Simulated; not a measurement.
**NiTe2 (Melonite): the effect of fixed moment**

The system is NiTe2 (Melonite).

```xyz
3
Lattice="3.8610 0.0000 0.0000 -1.9305 3.3437 0.0000 0.0000 0.0000 5.2970" Properties=species:S:1:pos:R:3 pbc="T T T"
Te    1.9305    1.1146    3.9727
Te    0.0000    2.2291    1.3242
Ni    0.0000    0.0000    0.0000
```

Alike in all runs:

```yaml
Program: an electronic-structure code
Task: single point
Functional: PBEsol
Potentials_or_basis: built-in PAW
Cutoff: "420 eV (not typed: the program's choice for these potentials)"
k_mesh: 7 × 7 × 4
Occupations: fermi-dirac, width 0.05 eV
```

Q: One run gave: energy over the lowest run 172.4 meV/atom; pressure -1.4 GPa; largest force 0.06 eV/Å. Which fixed moment did it use?
A. 1.5
B. 0
C. 0.5
D. 1
E. 0.8

A: A.

```tsv
fixed moment	spin	starting moments	energy over the lowest run (meV/atom)	pressure (GPa)	largest force (eV/Å)
0	collinear spin, program default start	-	0.0	-3.3	0.27
0.2	collinear spin, ferromagnetic start	[0.0, 0.0, 0.2] μB	4.8	-3.3	0.23
0.5	collinear spin, ferromagnetic start	[0.0, 0.0, 0.5] μB	23.8	-3.1	0.18
0.8	collinear spin, ferromagnetic start	[0.0, 0.0, 0.8] μB	54.7	-2.8	0.11
1	collinear spin, ferromagnetic start	[0.0, 0.0, 1.0] μB	81.9	-2.5	0.07
1.2	collinear spin, ferromagnetic start	[0.0, 0.0, 1.2] μB	114.1	-2.1	0.04
1.5	collinear spin, ferromagnetic start	[0.0, 0.0, 1.5] μB	172.4	-1.4	0.06
2	collinear spin, ferromagnetic start	[0.0, 0.0, 2.0] μB	308.1	0.2	0.30
```

Caveats: the total moment is fixed, so each spin has its own Fermi level; the PAW data sets come from PBE, with cores solved anew for the run's functional, which leaves a small shift of forces and pressure; the thresholds are loose for stress; a cell with one magnetic atom can't hold antiferromagnetic order, which such compounds often take (some runs).

Timing: 8 timed runs behind this (PBEsol single point; inputs of 3 atoms) took 2.2 to 7.6 s of wall time each (median 5.3 s), on 2 threads of Arm Neoverse V2. Launch command: `dft run input.yaml --threads 2 --pin off --max-ram 5632MiB --backend cpu --events-out ev --progress --plain --runs-dir out`. The hosts were shared with other jobs. The program was a development build.
